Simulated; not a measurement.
## Structures of VAs2: which is lowest?

Plane-wave DFT with scalar-relativistic PAW potentials, cutoff 420 eV, Γ-centred meshes chosen by cell and gap, Gaussian smearing with energies taken to zero width. Every cell was relaxed (cell and atoms) in a run of its own, within the symmetry of its start. Functional: PBEsol.

Relaxed structures (starts from databases or built by putting these elements on another compound's sites):
A. I4/mcm, 6 atoms in the computed cell, a = 5.876 Å, c = 5.281 Å; sites (symmetry × multiplicity) V 422 × 4, As m.2m × 8; start: built
B. C2/m, 6 atoms in the computed cell, a = 8.993 Å, b = 3.234 Å, c = 7.405 Å, β = 119.8°; sites (symmetry × multiplicity) V m × 4, As m × 4 + m × 4; start: built

Problem. Rank them by energy. Could pressure change the order?

Solution.
| structure | group | E − E(lowest) (meV/atom) | V (Å³/atom) | gap on mesh (eV) |
| --- | --- | --- | --- | --- |
| B | C2/m | 0.0 | 15.57 | 0.00 |
| A | I4/mcm | 120 | 15.19 | 0.00 |

B is lowest, 120 meV/atom under A. The two lowest differ in volume by under 3 %, too little for a first-order estimate of what pressure does to that pair (other pairs aren't weighed here); with rigid cells even 3 % in favour of the higher one would need about 41 GPa. Other structures may lie lower than all of these, and vibrations aren't counted.

Time and hardware: of two timed runs behind this (PBEsol cell relaxation; inputs of 6 atoms), the shorter needed 98 s of wall time and the longer 2.8 min, on 1 to 2 threads of Arm Neoverse V2. Launch command of the longer: `dft run input.yaml --threads 1 --pin off --max-ram 2560MiB --backend cpu --events-out ev --progress --plain --runs-dir out`. The hosts were shared, so the times are rough. The program was a development build.
